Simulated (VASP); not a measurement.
Set up this calculation in VASP 6.6.1, as the native input.

```yaml
Task: single point
Functional: r2SCAN
Potentials_or_basis: VASP PAW PBE potentials, release 64 (Li_sv, H, F)
Cutoff: 520 eV
k_mesh: 6 × 6 × 4
Occupations: fermi-dirac, width 0.01 eV
Spin: no spin polarisation
Dipole_correction: no
Further_INCAR_settings: ALGO = Normal; EDIFF = 1e-06; NBANDS = 17
```

LiHF2:

```xyz
4
Lattice="2.9742 0.0000 0.0000 1.3899 2.6294 0.0000 -2.1644 -1.3041 4.2015" Properties=species:S:1:pos:R:3 pbc="T T T"
Li    0.0000    0.0000    0.0000
H    -1.0822   -0.6520    2.1008
F    -0.7092   -0.4273    3.1541
F     2.9089    1.7526    1.0474
```

The cell comes from a database or a generator and needn't be the stable form of this composition.

These files were run (other wordings do the same):

POSCAR

```
LiHF2
1.0
    2.9741640000      0.0000000000      0.0000000000
    1.3899105472      2.6294106126      0.0000000000
   -2.1644335792     -1.3040988557      4.2015195035
Li H F
1 1 2
Direct
    0.0000000000      0.0000000000      0.0000000000
    0.0000000000      0.0000000000      0.5000000000
    0.2098030000      0.2098030000      0.7507020000
    0.7901970000      0.7901970000      0.2492980000
```

INCAR.step1

```
PREC = Accurate ; ENCUT = 520
ISMEAR = -1 ; SIGMA = 0.01
LREAL = False ; LASPH = True
NELM = 100 ; NBANDS = 17
GGA = PE ; ALGO = Normal
EDIFF = 1E-4 ; LWAVE = True
LCHARG = False
```

INCAR.step2

```
PREC = Accurate ; ENCUT = 520
EDIFF = 1E-6 ; ISMEAR = -1
SIGMA = 0.01 ; LREAL = False
LASPH = True ; NELM = 100
ALGO = Normal ; ISIF = 2
LWAVE = False ; LCHARG = False
METAGGA = R2SCAN ; LMIXTAU = True
NBANDS = 17 ; ISTART = 1
```

KPOINTS

```
Automatic mesh
0
Gamma
  6 6 4
```

Potentials or basis: VASP PAW PBE potentials, release 64 (Li_sv, H, F).

Launch:

```bash
$ cat potpaw_PBE.64/Li_sv/POTCAR potpaw_PBE.64/H/POTCAR potpaw_PBE.64/F/POTCAR > POTCAR
$ cp INCAR.step1 INCAR
$ mpirun -np 1 vasp_std > vasp.out
$ cp INCAR.step2 INCAR
$ mpirun -np 1 vasp_std > vasp.out
```

Results of the run:

```json
{
  "Largest force": "0.082 eV/Å",
  "Band gap on the k mesh": "9.43 eV, indirect (least direct gap 9.44 eV)"
}
```

Caveat: the PAW data sets were made with another functional, which shifts forces and pressure a little.

Wall time 82 s on 1 thread of Intel(R) Xeon(R) Platinum 8175M CPU @ 2.50GHz (Skylake/Cascade Lake), with other jobs on the host, peak memory 0.16 GiB.
